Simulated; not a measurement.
The system is LaBi.

```xyz
2
Lattice="0.0000 3.2825 3.2825 3.2825 0.0000 3.2825 3.2825 3.2825 0.0000" Properties=species:S:1:pos:R:3 pbc="T T T"
Bi    3.2825    3.2825    3.2825
La    0.0000    0.0000    0.0000
```

| Item | Value |
| --- | --- |
| Program | unnamed code |
| Task | single point |
| Functional | PBE |
| Potentials or basis | built-in PAW |
| Cutoff | 420 eV (not typed: the program's choice for these potentials) |
| k mesh | 7 × 7 × 7 |
| Occupations | fermi-dirac, width 0.05 eV |
| Spin | no spin polarisation |

On this cell: pressure 2.3 GPa; largest force zero by symmetry; band gap on the k mesh none (metal or under the smearing width).

The same run follows on a disturbed copy (atoms moved at random, drawn with an rms of 0.05 Å):

```xyz
2
Lattice="0.0000 3.2825 3.2825 3.2825 0.0000 3.2825 3.2825 3.2825 0.0000" Properties=species:S:1:pos:R:3 pbc="T T T"
Bi    3.2264    3.2087    3.2929
La    0.0027    0.0030    0.0284
```

What changes?

The energy (extrapolated to zero smearing) moves by +9.0 meV/atom; pressure 2.4 GPa; largest force 0.369 eV/Å; band gap on the k mesh none (metal or under the smearing width).

Forces on the atoms (eV/Å):
```
Bi   0.220  0.288  0.067
La  -0.220 -0.288 -0.067
```

Stress tensor (GPa, compression positive):
```
 2.42 -0.12 -0.03
-0.12  2.56 -0.04
-0.03 -0.04  2.24
```

Caveats: spin-orbit coupling is left out, which moves the levels of the heavy elements.

Of two timed runs behind this (PBE single point; inputs of 2 atoms), the shorter took 1.9 s of wall time and the longer 15 s, on one thread of Intel Xeon at 2.3 GHz. Launch command: `dft run input.yaml --threads 1 --pin off --max-ram 3584MiB --backend cpu --events-out ev --progress --plain --runs-dir out`. The hosts were shared with other jobs. The program was a development build.
